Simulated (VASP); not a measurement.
Set up this calculation in VASP 6.6.1, as the native input.

| Property | Result |
| --- | --- |
| Task | band structure |
| Functional | PBE |
| Potentials or basis | VASP PAW PBE potentials, release 64 (Te_GW, Sr_sv_GW) |
| Cutoff | 450 eV |
| k mesh | 6 × 6 × 6 |
| Occupations | gaussian, width 0.02 eV |
| Spin | no spin polarisation |
| Further INCAR settings | ALGO = Normal; EDIFF = 1e-07 |

The structure of SrTe lies in POSCAR:

```
SrTe
1.0
    4.0879160000      0.0000000000      0.0000000000
    0.0000000000      4.0879160000      0.0000000000
    0.0000000000      0.0000000000      4.0879160000
Te Sr
1 1
Direct
    0.5000000000      0.5000000000      0.5000000000
    0.0000000000      0.0000000000      0.0000000000
```

The cell comes from a database or a generator and needn't be the stable form of this composition.

These files were run (other wordings do the same):

INCAR

```
SYSTEM = SrTe
PREC = Accurate
ENCUT = 450
EDIFF = 1E-7
ISMEAR = 0
SIGMA = 0.02
LREAL = .FALSE.
LASPH = .TRUE.
NELM = 80
ALGO = Normal
ISIF = 2
LWAVE = .FALSE.
LCHARG = .FALSE.
GGA = PE
```

KPOINTS

```
Automatic mesh
0
G
  6 6 6
  0 0 0
```

KPOINTS_OPT

```
path GXMGRX,MR
20
line-mode
reciprocal
 0.0000000000  0.0000000000  0.0000000000  G
 0.0000000000  0.5000000000  0.0000000000  X

 0.0000000000  0.5000000000  0.0000000000  X
 0.5000000000  0.5000000000  0.0000000000  M

 0.5000000000  0.5000000000  0.0000000000  M
 0.0000000000  0.0000000000  0.0000000000  G

 0.0000000000  0.0000000000  0.0000000000  G
 0.5000000000  0.5000000000  0.5000000000  R

 0.5000000000  0.5000000000  0.5000000000  R
 0.0000000000  0.5000000000  0.0000000000  X

 0.5000000000  0.5000000000  0.0000000000  M
 0.5000000000  0.5000000000  0.5000000000  R
```

Potentials or basis: VASP PAW PBE potentials, release 64 (Te_GW, Sr_sv_GW).

Command:

```console
$ cat potpaw_PBE.64/Te_GW/POTCAR potpaw_PBE.64/Sr_sv_GW/POTCAR > POTCAR
$ mpirun -np 1 vasp_std > vasp.out
```

Results of the run:

| Quantity | Value |
| --- | --- |
| Pressure | 0.0 GPa |
| Band gap on the k mesh | 0.47 eV, direct |
| Band gap along the path | 0.47 eV, direct |

Caveat: spin-orbit coupling is left out, which moves the levels of the heavy elements.

It took 31 s on 1 thread of Intel(R) Xeon(R) 6975P-C (Granite Rapids) (shared host), peak memory 0.18 GiB.
